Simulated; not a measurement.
## Two runs on RbBr

Structure from Materials Project entry mp-22867 (possibly hypothetical).

First run: DFT, PBE, all-electron LAPW, scalar-relativistic.

Command: `dft run input.yaml --threads 1 --pin off --max-ram 2048MiB --backend cpu --events-out ev --progress --plain --runs-dir out` The run took 5.1 s on 1 thread of Intel(R) Xeon(R) 6975P-C (Granite Rapids) (shared host), peak memory 0.28 GiB.

```yaml
crystal:
  lattice:
    - [0.0, 3.4559503595, 3.4559503595]
    - [3.4559503595, 0.0, 3.4559503595]
    - [3.4559503595, 3.4559503595, 0.0]
  atoms:
    - { symbol: Rb, position: [0.0, 0.0, 0.0] }
    - { symbol: Br, position: [0.5, 0.5, 0.5] }
kpoints:
  mp_grid: { grid: [6, 6, 6] }
scf:
  occupations: { method: fermi_dirac, width: 0.02 }
hamiltonian:
  xc: pbe
  pseudopotentials: { kind: all_electron, lapw: { basis_error: 0.001 } }
output:
  forces: true
  stress: true
relax:
  f_tol: 0.005
  max_steps: 80
  cell: {}
```

Result: converged; relaxed volume 43.102 Å³/atom; 18 SCF iterations in all.

The input is then changed:

```diff
@@ -10,7 +10,7 @@
   mp_grid: { grid: [6, 6, 6] }
 scf:
-  occupations: { method: fermi_dirac, width: 0.02 }
+  occupations: { method: fermi_dirac, width: 0.005 }
 hamiltonian:
-  xc: pbe
+  xc: r2scan
   pseudopotentials: { kind: all_electron, lapw: { basis_error: 0.001 } }
 output:
@@ -21,3 +21,5 @@
   max_steps: 80
   cell: {}
+magnetization:
+  spin_polarized: true
```

Problem. Predict the outcome of the changed run.

Solution. It converged; relaxed volume 41.386 Å³/atom; moment 0.00 μB; 12 SCF iterations in all.
